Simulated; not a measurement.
Working through a phonon calculation by linear response of ZrSeS, space group P3m1

With the program through its Python package.

Contents of `zrses.vasp`:
```text
ZrSeS
1.0
   3.75002383    0.00000000    0.00000000
  -1.87501192    3.24761590    0.00000000
   0.00000000    0.00000000    6.23482089
Zr Se S
1 1 1
Direct
   0.66666667    0.33333333    0.01250955
   0.33333333    0.66666667    0.75337843
   0.00000000    0.00000000    0.23411203
```

Run as a notebook:

**Cell 1**
```python
from dataclasses import dataclass
from pathlib import Path

import dft as az
from ase.io import read
import numpy as np
```

**Cell 2**
```python
@dataclass
class Options:
    functional: str = "pbesol"
    kgrid: tuple[int, ...] = (6, 6, 4)
```

**Cell 3**
```python
cfg = Options()
```

**Cell 4**
```python
atoms = read("zrses.vasp", format="vasp")
system = az.Crystal.from_ase(atoms)
```

**Cell 5**
```python
calc = (
    system.calculation()
    .functional(cfg.functional)
    .occupations(az.OccupationsMethod.FIXED)
    .kpoints(*cfg.kgrid)
    .phonons("dfpt", dielectric=True, lo_to_directions=[(1, 0, 0)])
)
res = calc.run(threads=1, pin="off", runs_dir="runs")
ph = res.phonons
```
Output:
```text
DeckWarning: basis.ecutwfc = 420 eV, auto-derived from the records' recommended cutoffs: set by Zr (normal level)
DeckWarning: phonons.dielectric: true without phonons.rigid_motions: the static dielectric tensor ε⁰ will be withheld (ε∞, Z* and the rows of modes are given); for a crystal or a slab, whose only rigid motions are the translations, set phonons.rigid_motions: translations
RunWarning: field response: ε∞ stands inside a basis, on 14×14×8 points; the force constants stand on the 6×6×4 k-mesh, whose period is 9.64 times the interband length at k = (0.0000, 0.0000, 0.2500), direct gap 1.249 eV, under 14: take them and everything formed from them as unconverged, and compare with a denser kpoints.mp_grid
```

**Cell 6**
```python
print("Gamma modes (1/cm):", " ".join(f"{w:.1f}" for w in ph.gamma_omega_inv_cm))
print("in meV:", " ".join(f"{w * 0.1239842:.2f}" for w in ph.gamma_omega_inv_cm))
field = res.phonons_dielectric
print("eps_inf diagonal:", np.round(np.diag(field.eps_inf), 3))
for site, z in zip(res.lattice.sites, field.zstar_e):
    print(f"Born charge {site.symbol:2s}", np.round(np.diag(z), 3) + 0.0)
rows = (Path(res.output_folder) / "results" / "optical_modes.tsv").read_text().splitlines()
for line in rows:
    if not line.startswith("#"):
        print("  ".join(f"{float(v):.3f}" for v in line.split()[:8]))
```
Output:
```text
Gamma modes (1/cm): 0.0 0.0 0.0 95.6 95.6 207.9 207.9 218.2 292.3
in meV: 0.00 0.00 0.00 11.85 11.85 25.77 25.77 27.06 36.25
eps_inf diagonal: [13.579 13.579  5.471]
Born charge Zr [7.235 7.235 1.622]
Born charge Se [-3.475 -3.475 -0.686]
Born charge S  [-3.761 -3.761 -0.936]
0.000  0.000  0.000  95.594  2.000  38.123  0.826  -0.000
0.000  0.000  0.000  207.866  2.000  15.766  0.342  -0.000
0.000  0.000  0.000  218.236  1.000  0.144  0.000  0.000
0.000  0.000  0.000  292.340  1.000  1.289  0.000  0.000
0.866  0.500  0.000  95.594  1.000  19.061  0.207  -0.358
0.866  0.500  0.000  167.633  1.000  2.669  0.087  0.050
0.866  0.500  0.000  207.866  1.000  7.883  0.085  -0.148
0.866  0.500  0.000  218.236  1.000  0.144  0.000  -0.000
0.866  0.500  0.000  282.812  1.000  24.275  0.789  0.456
0.866  0.500  0.000  292.340  1.000  1.289  0.000  0.000
```

Caveats:
- The run is spin-unpolarised.
- The cell isn't relaxed first, so the values belong to this volume.
- The mesh doesn't settle the field response to the digits printed.
- This cell is a computed structure, which may not be the phase found in nature.
- Warnings are shown shortened and without file and line.
- The structure is taken as given; imaginary modes can come from an unrelaxed or unstable start.
- Finished in 6.5 min on 1 thread of Arm Neoverse V1, with other jobs on the host, peak memory 2.1 GiB.
